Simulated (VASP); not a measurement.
# AgI under changes of volume

One of the cells (29.218 Å³/atom); the others are scaled copies at fixed shape and fractional positions:

```
CELL_PARAMETERS angstrom
3.88053 0.00000 0.00000
0.00000 3.88053 0.00000
0.00000 0.00000 3.88053
ATOMIC_POSITIONS crystal
I 0.50000 0.50000 0.50000
Ag 0.00000 0.00000 0.00000
```

Measurements of this composition are mostly on another form, of space group No. 229.

```yaml
Program: VASP 6.6.1
Functional: PBE
Potentials_or_basis: VASP PAW PBE potentials, release 64 (I, Ag)
Cutoff: 520 eV
k_mesh: 7 × 7 × 7
Occupations: fermi-dirac, width 0.05 eV
Spin: no spin polarisation
```

| volume (Å³/atom) | energy over the lowest point (meV/atom) | pressure (GPa) |
| --- | --- | --- |
| 26.926 | 10.47 | 2.3 |
| 27.499 | 3.74 | 1.4 |
| 28.072 | 0.00 | 0.6 |
| 29.218 | 0.14 | -0.7 |
| 29.790 | 3.42 | -1.2 |
| 30.363 | ? | ? |

Task: What does the run at 30.363 Å³/atom give?

Result: Energy over the lowest point 8.48 meV/atom; pressure -1.7 GPa.

Worked out: A Birch-Murnaghan fit of order 3 (a polynomial in V^(-2/3)) to the other rows has its minimum at 28.62 Å³/atom with B0 = V·E''(V) = 33 GPa and B' = 5.3. It gives 8.52 meV/atom at 30.363 Å³/atom, against the run's 8.48, and -dE/dV = -1.7 GPa, against -1.7.

Energies are extrapolated to zero smearing.

Run times: 6 timed runs behind this (PBE equation of state; inputs of 2 atoms) needed 32 to 35 s of wall time each (median 34 s), on one MPI rank of AMD EPYC 7571. Launch command: `mpirun -np 1 vasp_std > vasp.out`. The hosts were shared with other jobs, which can slow a run.
